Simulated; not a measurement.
A plane-wave DFT run (scalar-relativistic PAW potentials unless the input names others): input and command.

```yaml
crystal:
  lattice:
    - [1.9973401932, -4.9551533411, 0.0]
    - [1.9973401932, 4.9551533411, 0.0]
    - [0.0, 0.0, 3.6689137604]
  atoms:
    - { symbol: SCx, position: [0.1390755925, 0.8609244075, 0.25] }
    - { symbol: Sc, position: [0.8609244075, 0.1390755925, 0.75] }
    - { symbol: Si, position: [0.4186245956, 0.5813754044, 0.25] }
    - { symbol: Si, position: [0.5813754044, 0.4186245956, 0.75] }
basis:
  ecutwfc: 420
kpoints:
  mp_grid: { grid: [12, 12, 12] }
hamiltonian:
  xc: pbe
scf:
  occupations: { method: gaussian, width: 0.1 }
  max_iter: 100
output:
  forces: true
  eigenvalues: true
  stress: true
```

```bash
dft run input.yaml --threads 1 --pin off --max-ram 2560MiB --backend cpu --events-out ev --progress --plain --runs-dir out
```

Problem. What is wrong with this input?

Solution. The program refuses it, because of an unknown element (crystal.atoms[0].symbol: "Sc" → "SCx"). With the sound run's settings it is accepted.

Abridged log:
```
Error: YAML parse error: error: line 7 column 17: `SCx` is not an element symbol (H … Og, case-exact)
 --> <input>:7:17
  |
5 |     - [0.0, 0.0, 3.6689137604]
6 |   atoms:
7 |     - { symbol: SCx, position: [0.1390755925, 0.8609244075, 0.25] }
  |                 ^ `SCx` is not an element symbol (H … Og, case-exact)
8 |     - { symbol: Sc, position: [0.8609244075, 0.1390755925, 0.75] }
9 |     - { symbol: Si, position: [0.4186245956, 0.5813754044, 0.25] }
  |
```